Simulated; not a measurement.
LiC (Immm), clamped-ion strain scan

Method: DFT PBEsol, scalar-relativistic, plane waves, PAW. Settings: plane waves to 420 eV, k-mesh 8×8×8 (Γ-centred), Gaussian smearing 0.05 eV. No spin polarisation. Energies are free energies at this smearing, counted from the undisturbed cell; pressure is positive in compression.

Reference structure (relaxed at this level; it needn't be the usual structure):

```
CELL_PARAMETERS angstrom
-1.78655 2.40274 2.65248
1.78655 -2.40274 2.65248
1.78655 2.40274 -2.65248
ATOMIC_POSITIONS crystal
Li 0.73854 0.23854 0.50000
Li 0.26146 0.76146 0.50000
C 0.13078 0.00000 0.13078
C 0.86922 0.00000 0.86922
```

The cell is strained by ε times the Voigt pattern (0, 0, 1, 0, 0, 0) (xx, yy, zz, yz, xz, xy; engineering shear) with fractional coordinates fixed.

| ε | ΔE (meV/atom) | stress summed along the pattern (GPa, tension positive) | pressure (GPa) | gap on the mesh (eV) |
| --- | --- | --- | --- | --- |
| -0.0400 | 5.2 | -3.78 | 1.6 | 3.25 |
| -0.0300 | 2.9 | -2.78 | 1.2 | 3.23 |
| -0.0200 | 1.3 | -1.82 | 0.8 | 3.20 |
| -0.0100 | 0.3 | -0.89 | 0.4 | 3.18 |
| 0.0000 | 0.0 | 0.01 | 0.0 | 3.16 |
| 0.0100 | 0.3 | 0.88 | -0.4 | 3.14 |
| 0.0200 | 1.2 | 1.72 | ? | ? |
| 0.0300 | 2.8 | 2.54 | ? | ? |
| 0.0350 | ? | 2.94 | ? | 3.09 |
| 0.0400 | 4.8 | 3.33 | -1.4 | 3.08 |

Task: Give the withheld values.

Result: pressure (GPa) at ε = 0.0200: -0.7; gap on the mesh (eV) at ε = 0.0200: 3.12; pressure (GPa) at ε = 0.0300: -1.1; gap on the mesh (eV) at ε = 0.0300: 3.10; ΔE (meV/atom) at ε = 0.0350: 3.7; pressure (GPa) at ε = 0.0350: -1.2.

Cost: 10 runs of about 0.49 core-minutes in all, on Arm Neoverse V1 (shared hosts).